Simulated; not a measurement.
**Compressing NaWO₃: a fit and a missing row**

NaWO₃, Pm-3m, a = 3.916 Å. The structure is a COD entry; whether it is the stable form wasn't checked. The program: PBE+U, PAW, 420 eV, Γ-centred 10×10×10 mesh on 5 atoms, Gaussian smearing 0.10 eV; U_eff W 6.20 eV; no spin polarisation. Symmetry fixes shape and atoms, so the cell is only scaled; pressure is positive in compression.

```
V (Å³/atom) P (GPa)
     10.571    34.92
     10.932        ?
     11.292    14.61
     11.653     6.70
     12.013     0.00
     12.373    -5.69
     12.734   -10.51
     13.214   -15.80
```

**Question.** Take V0 = 12.013 Å³/atom, fit the third-order Birch–Murnaghan form to the other rows, and predict the missing pressure.

**Answer.** With the Eulerian strain f = ½[(V0/V)^(2/3) − 1] and y = P/[3f(1 + 2f)^(5/2)], the form is the line y = B0 + 1.5 B0 (B0′ − 4) f. Rows (f, y): 0.04449, 211.4; 0.02106, 208.6; 0.01025, 207.1; -0.00975, 204.3; -0.01906, 202.6; -0.03077, 200.6. Means f = 0.002703, y = 205.77; Σ(Δf)² = 0.003889, ΣΔfΔy = 0.5576; the slope is their ratio. y = 205.4 + 143.4 f GPa, so B0 = 205.4 GPa and B0′ = 4 + 2 × (143.4)/(3 × 205.4) = 4.47. At V = 10.932, f = 0.03244, y = 210.05 and P = 23.92 GPa. The run gave 23.92 GPa, the same to the digits shown.

Spin polarisation was left out, and a magnetic state may lie lower. Spin–orbit coupling is left out, which can shift energies with elements as heavy as these.

Symmetry holds off the tilts and polar distortions that many cubic perovskites undergo.

Wall time of the runs with 5 atoms in the input, where recorded: PBE+U single point (7 runs), 8.2 to 8.7 s each; PBE+U cell relaxation, 21 s. They ran on one thread (processor not recorded). This isn't a like-for-like benchmark. The program was a development build.
